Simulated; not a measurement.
How much do the gradients of Li₂Cr₂H₄O₉ depend on the method?

Cell: a Materials Project structure (computed, not necessarily an observed phase), ions relaxed with PBE at fixed cell.

Space group C2/c (No. 15); a = 7.6142, b = 7.8456, c = 12.9730 Å, β = 96.36°.

```csv
site,Wyckoff,site symmetry,x,y,z
Li1,4c,-1,0.2500,0.7500,0.5000
Li3,4e,2,0.5000,0.7337,0.7500
Cr,8f,1,0.6215,0.3668,0.8593
H9,8f,1,0.5136,0.9280,0.6031
H13,8f,1,0.3441,0.9867,0.6481
O17,4e,2,0.5000,0.4699,0.7500
O19,8f,1,0.7321,0.2063,0.8197
O23,8f,1,0.2575,0.0072,0.9145
O27,8f,1,0.5154,0.3037,0.5628
O31,8f,1,0.4071,0.8826,0.6304
```

One atom of each set is listed; the run and its k-mesh use a cell of 34 atoms with edges of 5.47, 5.47, 12.97 Å.

First run. Method: Kohn–Sham DFT, PBE, plane waves and PAW, scalar-relativistic, 420 eV cutoff, Γ-centred 4×4×2 k-points, Fermi–Dirac smearing 0.02 eV.

| site | V_zz (10²¹ V/m²) | η |
| --- | --- | --- |
| Li1 | -0.052 | 0.94 |
| Li3 | 0.12 | 0.14 |
| Cr | 4.27 | 0.37 |
| H9 | 3.48 | 0.11 |
| H13 | 3.44 | 0.12 |
| O17 | 6.03 | 0.76 |
| O19 | -4.27 | 0.67 |
| O23 | -4.57 | 0.74 |
| O27 | -4.10 | 0.60 |
| O31 | -13.42 | 0.78 |

Second run. The same atoms and settings, except that the functional is r2SCAN and the cutoff is 500 eV.

Q: Given the first result, estimate the second.

A: 

```json
{"site": "Li1", "V_zz": "0.053", "η": "0.74", "change of V_zz": "–"}
{"site": "Li3", "V_zz": "0.11", "η": "0.11", "change of V_zz": "-0.01"}
{"site": "Cr", "V_zz": "3.81", "η": "0.40", "change of V_zz": "-0.46"}
{"site": "H9", "V_zz": "3.39", "η": "0.12", "change of V_zz": "-0.09"}
{"site": "H13", "V_zz": "3.35", "η": "0.12", "change of V_zz": "-0.09"}
{"site": "O17", "V_zz": "6.32", "η": "0.76", "change of V_zz": "+0.29"}
{"site": "O19", "V_zz": "-4.68", "η": "0.63", "change of V_zz": "-0.41"}
{"site": "O23", "V_zz": "-4.95", "η": "0.68", "change of V_zz": "-0.38"}
{"site": "O27", "V_zz": "-4.42", "η": "0.53", "change of V_zz": "-0.32"}
{"site": "O31", "V_zz": "-13.87", "η": "0.77", "change of V_zz": "-0.45"}
```

The largest change of V_zz along a kept axis is on Cr, from 4.27 to 3.81. In per cent, |V_zz| changes by -11 on Cr, -3 to -2 on H, +3 to +10 on O (all sites that start above 0.5). On Li1 the largest principal value lies along another axis in the second run, so the two V_zz can't be compared directly.

With these PAW files V_zz is typically within 2 to 3 % of all-electron values, but misses above 10 % occur on Li. The lattice is static: at room temperature water may turn and average the couplings of its hydrogen.
For the second run: At this cell the principal stresses reach 5 GPa in size with r2SCAN, which can matter for small gradients. The largest force is 0.6 eV/Å, so the atoms aren't at the calculated equilibrium and relaxing them would move these values.

Time and hardware: of two timed runs behind this (inputs of 34 atoms), the shorter needed 1.7 min of wall time and the longer 2.7 min, on one thread of Intel Xeon Platinum 8488C (Sapphire Rapids). Launch command: `dft run input.yaml --threads 1 --pin off --max-ram 3072MiB --backend cpu --events-out ev --progress --plain --runs-dir out`. The hosts were shared, so the times are rough. The program was a development build.
